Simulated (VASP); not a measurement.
# LiCl: how does this run end? (relaxation of the cell)

LiCl, P1 (no. 1), 2 atoms in the cell. PBE, relaxation of the cell; PAW potentials Cl, Li_sv (PBE set).

INCAR.step1:
```
PREC     = Accurate       # precision mode
ENCUT    = 700            # plane-wave cutoff, eV
EDIFF    = 1E-7           # SCF threshold, eV
ISMEAR   = 0              # smearing method
SIGMA    = 0.05           # smearing width, eV
LREAL    = F              # projectors in reciprocal space
LASPH    = T              # aspherical terms in the spheres
NELM     = 100            # most SCF steps
ALGO     = Normal         # electronic algorithm
LWAVE    = F              # write WAVECAR
LCHARG   = F              # write CHGCAR
IBRION   = 2              # ionic algorithm
NSW      = 4              # ionic steps
ISIF     = 3              # what is computed and relaxed
EDIFFG   = -0.01          # ionic threshold
POTIM    = 0.5            # step
KPAR     = 8             
```

INCAR.step3, as INCAR.step1 but for:
```
- IBRION = 2
- NSW = 4
- ISIF = 3
- EDIFFG = -0.01
- POTIM = 0.5
+ NSW = 0
+ ISIF = 2
```

KPOINTS:
```
k-points
0
Gamma
  7 7 7
```

POSCAR.step1:
```
LiCl
1.0
   -0.0107960000      2.6596050000      2.6426350000
    2.6226770000      0.0085660000      2.6232730000
    2.6183620000      2.6359280000      0.0128810000
Cl Li
1 1
Direct
    0.4937590000      0.5054580000      0.5056760000
    0.0062410000     -0.0054580000     -0.0056760000
```

POSCAR.step3:
```
LiCl
1.0
    0.0072337398      2.5557945575      2.5629051581
    2.5894589975     -0.0057513231      2.5759709697
    2.5923734100      2.5716856532     -0.0087215713
Cl Li
1 1
Direct
    0.4977874550      0.5019237680      0.5019446492
    0.0022125450      0.9980762320      0.9980553508
```

Commands (each step's output is kept before the next begins):
```
cat potpaw_PBE.64/Cl/POTCAR potpaw_PBE.64/Li_sv/POTCAR > POTCAR
cp INCAR.step1 INCAR
cp POSCAR.step1 POSCAR
mpirun -np 8 vasp_std > vasp.out
cp CONTCAR POSCAR
mpirun -np 8 vasp_std > vasp.out
cp CONTCAR POSCAR
cp INCAR.step3 INCAR
cp POSCAR.step3 POSCAR
mpirun -np 8 vasp_std > vasp.out
```

## Answer

NSW stops the run before it has reached its goal.

Cause: too few ionic steps. NSW ends the run before it has reached its goal, and VASP stops without an error.

Changes that mend it:
```
(steps 1 and 2)
- NSW = 4
+ NSW = 60
```

Time and hardware: 3 timed runs behind this (inputs of 2 atoms; 1 unconverged or failed) lasted 69 s to 37 min of wall time each, on 8 MPI ranks of Intel Xeon Platinum 8259CL (Skylake/Cascade Lake). Among them: PBE relaxation, 37 min. The hosts were shared, so the times are rough.
